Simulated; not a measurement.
Crystal: SrMn2As2.

```
Sr As Mn
1.0
     4.07631    0.00000    0.00000
    -2.03815    3.53019    0.00000
     0.00000    0.00000    7.35147
Sr As Mn
1 2 2
Direct
  0.00000 0.00000 0.00000
  0.33333 0.66667 0.28204
  0.66667 0.33333 0.71796
  0.33333 0.66667 0.61232
  0.66667 0.33333 0.38768
```

The cell is a database's computed one.

Base run:

| Item | Value |
| --- | --- |
| Program | unnamed code |
| Functional | PBE |
| Potentials or basis | built-in PAW |
| Cutoff | 420 eV (not typed: the program's choice for these potentials) |
| k mesh | 8 × 8 × 4 |
| Occupations | fermi-dirac, width 0.05 eV |
| Spin | no spin polarisation |

Its results: band gap on the k mesh none (metal or under the smearing width); pressure -7.7 GPa; largest force 1.230 eV/Å.

Problem. The run is repeated on the same cell with these changes: spin from no spin polarisation to collinear spin, antiferromagnetic start. What comes out?

Solution. Band gap on the k mesh none (metal or under the smearing width); pressure 3.3 GPa; net moment 0.00 μB per cell; site moments Sr +0.00; As +0.02, -0.02; Mn +3.32, -3.32 μB; largest force 0.265 eV/Å.

Caveats: forces of over 1 eV/Å show positions far from the minimum, so gaps and moduli don't describe the material at rest (some runs).

Time and hardware: of two timed runs behind this (PBE single point; inputs of 5 atoms), the shorter took 4.1 s of wall time and the longer 27 s, on 2 threads of Arm Neoverse V2. Launch command: `dft run input.yaml --threads 2 --pin off --max-ram 5632MiB --backend cpu --events-out ev --progress --plain --runs-dir out`. The hosts were shared, so the times are rough. The program was a development build.
